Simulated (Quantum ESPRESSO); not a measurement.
## ZrO2 under changes of volume

One of the cells (11.730 Å³/atom); the others are scaled copies at fixed shape and fractional positions:

```
CELL_PARAMETERS angstrom
5.14870 0.00000 0.00000
0.00000 5.20230 0.00000
-0.84776 0.00000 5.25516
ATOMIC_POSITIONS crystal
Zr 0.27620 0.46030 0.70900
Zr 0.72380 0.96030 0.79100
Zr 0.72380 0.53970 0.29100
Zr 0.27620 0.03970 0.20900
O 0.06940 0.16850 0.84630
O 0.93060 0.66850 0.65370
O 0.93060 0.83150 0.15370
O 0.06940 0.33150 0.34630
O 0.44900 0.74410 0.97920
O 0.55100 0.24410 0.52080
O 0.55100 0.25590 0.02080
O 0.44900 0.75590 0.47920
```

```yaml
Program: Quantum ESPRESSO 7.5
Functional: LDA
Potentials_or_basis: GBRV 1.5 LDA
Cutoff: 612 eV
Density_cutoff: 4898 eV
k_mesh: 3 × 3 × 3
Occupations: fermi-dirac, width 0.05 eV
Spin: no spin polarisation
```

```csv
volume (Å³/atom),energy over the lowest point (meV/atom),pressure (GPa),gap on the mesh (eV),largest force (eV/Å)
11.026,10.58,9.2,3.90,0.410
11.261,1.20,3.3,3.82,0.277
11.495,0.00,-1.9,3.74,0.178
11.730,6.15,-6.7,3.67,0.159
11.965,18.92,-11.0,3.59,0.222
12.199,37.62,-14.8,3.52,0.313
12.434,?,?,?,?
```

Question: What does the run at 12.434 Å³/atom give?

Answer: Energy over the lowest point 61.65 meV/atom; pressure -18.3 GPa; gap on the mesh 3.45 eV; largest force 0.407 eV/Å.

Worked out: A Birch-Murnaghan fit of order 3 (a polynomial in V^(-2/3)) to the other rows has its minimum at 11.41 Å³/atom with B0 = V·E''(V) = 253 GPa and B' = 4.1 at fixed shape and positions, which overstates the stiffness. It gives 61.78 meV/atom at 12.434 Å³/atom, against the run's 61.65, and -dE/dV = -18.2 GPa, against -18.3. A straight line through the other rows of the gap, of slope -3.76 eV per unit of ln V, extrapolates to 3.45 eV, against the run's 3.45.

Energies are extrapolated to zero smearing.

Caveats: some runs use coarse meshes; an odd mesh through Γ misses points on the zone boundary, where band edges often lie. Spin-orbit coupling on Zr is left out.

Run times: 7 timed runs behind this (LDA single point; inputs of 12 atoms) took 68 to 85 s of wall time each (median 77 s), on one thread of Arm Neoverse V2. Launch command: `OMP_NUM_THREADS=1 pw.x -in pw.in > pw.out`. The hosts were shared with other jobs.
